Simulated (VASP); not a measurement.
A run of VASP 6.6.1 is set up as follows.

Contents of INCAR:

```
PREC     = Accurate       # precision mode
ENCUT    = 900            # plane-wave cutoff, eV
EDIFF    = 1E-8           # SCF threshold, eV
ISMEAR   = 0              # smearing method
SIGMA    = 0.02           # smearing width, eV
LREAL    = F              # projectors in reciprocal space
LASPH    = T              # aspherical terms in the spheres
NELM     = 100            # most SCF steps
ALGO     = Normal         # electronic algorithm
ISIF     = 2              # what is computed and relaxed
LWAVE    = F              # write WAVECAR
LCHARG   = F              # write CHGCAR
GGA      = PS             # functional
ADDGRID  = F
```

Contents of KPOINTS:

```
regular mesh
0
Gamma
  9 9 9
```

File POSCAR:

```
CsI
1.0
    0.0000000000      3.9050812520      3.9050812520
    3.9050812520      0.0000000000      3.9050812520
    3.9050812520      3.9050812520      0.0000000000
Cs I
1 1
Direct
    0.0068730000      0.0052240000      0.0037130000
    0.4739350000      0.5114000000      0.5078310000
```

Potentials or basis: VASP PAW PBE potentials, release 64 (Cs_sv, I).

Run with:

```bash
$ cat potpaw_PBE.64/Cs_sv/POTCAR potpaw_PBE.64/I/POTCAR > POTCAR
$ mpirun -np 1 vasp_std > vasp.out
```

**Question.** What does it give for the pressure?

**Answer.** -0.5 GPa.

**Question.** Estimate the largest force.

**Answer.** 0.103 eV/Å.

**Question.** What does it give for the band gap on the k mesh?

**Answer.** 3.78 eV, direct.

Forces on the atoms (eV/Å):
```
Cs   0.025 -0.074 -0.068
I   -0.025  0.074  0.068
```

Caveat: the PAW data sets were made with another functional, which shifts forces and pressure a little; spin-orbit coupling is left out, which moves the levels of the heavy elements; an odd mesh through Γ misses points on the zone boundary, where band edges often lie.

Run time: the PBEsol single point behind this (2 atoms in its input) took 10 min on one MPI rank of Intel Xeon 6975P-C (Granite Rapids). The host was shared, so the time is rough.
